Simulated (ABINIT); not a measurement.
Runs of ABINIT 10.8.3 (patched build) on Li3ClO. It takes space group Pm-3m (No. 221, cubic). Conventional cell: a = 3.908 Å, b = 3.908 Å, c = 3.908 Å, α = 90.00°, β = 90.00°, γ = 90.00°. Cl (site symmetry m-3m) has 12 Li at 2.76 Å as nearest neighbours. O (site symmetry m-3m) is surrounded by 6 Li at 1.95 Å. Li (site symmetry 4/mmm) is surrounded by 2 O at 1.95 Å. The cell comes from a database or a generator and needn't be the stable form of this composition.

| task | level | potentials or basis | cell | k mesh | cutoff (eV) | smearing | cutoff smearing ecutsm (Ha) | scissor shift (eV) | dielectric constant of the model screening | valence bands | conduction bands | mesh quality | gap on the mesh (eV) | pressure (GPa) |
| --- | --- | --- | --- | --- | --- | --- | --- | --- | --- | --- | --- | --- | --- | --- |
| single point | LDA | PseudoDojo NC SR LDA v0.4.1 standard | cell relaxed | 5 × 5 × 5 | 1143 | fermi-dirac 0.05 eV | - | - | - | - | - | not flagged | 5.04 | 0.0 |
| single point | LDA | PseudoDojo NC SR LDA v0.4.1 standard | as given | 5 × 5 × 5 | 952 | fermi-dirac 0.05 eV | - | - | - | - | - | not flagged | (b) | - |
| optical spectrum by the Bethe-Salpeter equation | LDA | PseudoDojo NC SR LDA v0.4.1 standard | cell relaxed at zero pressure by an earlier run | 4 × 4 × 4, shifted | 1143 | fixed | 0.5 | 0 | 3.28 | 3 | 3 | coarse | - | 0.0 |
| single point | PBEsol | PseudoDojo NC SR PBEsol v0.4.1 standard | as given | 5 × 5 × 5 | 980 | fermi-dirac 0.05 eV | - | - | - | - | - | not flagged | (a) | -3.1 |
| one-shot levels of the hybrid HSE06 | PBEsol | PseudoDojo NC SR PBEsol v0.4.1 standard | as given | 4 × 4 × 4 | 980 | fixed | - | - | - | - | - | not flagged | 4.61 | - |
| relaxation of cell and atoms | LDA | PseudoDojo NC SR LDA v0.4.1 standard | relaxed | 5 × 5 × 5 | 1143 | fermi-dirac 0.05 eV | 0.5 | - | - | - | - | not flagged | 5.04 | 0.0 |
| dielectric tensor | LDA | PseudoDojo NC SR LDA v0.4.1 standard | cell relaxed | 4 × 4 × 4, shifted | 1143 | fixed | 0.5 | - | - | - | - | coarse | - | 0.0 |
| one-shot levels of the hybrid PBE0-1/3 | LDA | PseudoDojo NC SR LDA v0.4.1 standard | as given | 4 × 4 × 4 | 952 | fixed | - | - | - | - | - | not flagged | 4.59 | - |

Alike in all rows: no spin polarisation.

Q: Fill in the values left out.

A: (a) 4.66; (b) 4.64.

Caveats: some runs use coarse meshes; an odd mesh through Γ misses points on the zone boundary, where band edges often lie (some runs); spectra need much finer meshes, so this one isn't converged (some runs); exciton levels on so few k points bind far too strongly (some runs); the cutoff is short for stress, so the pressure is rough (some runs); Libxc's HSE differs a little from that of other programs (some runs); this build's HSE levels may be imprecise (some runs).

Timing: 8 timed runs behind this (inputs of 5 atoms) took 13 s to 4.2 min of wall time each (median 64 s), on one thread of various Arm Neoverse and Intel Xeon processors. Among them: PBEsol single point, 21 s; LDA single point (2 runs), 13 to 31 s each; LDA cell relaxation, 4.2 min. Launch command of the longest: `abinit run.abi > log 2>&1`. This isn't a like-for-like benchmark. The hosts were shared with other jobs.
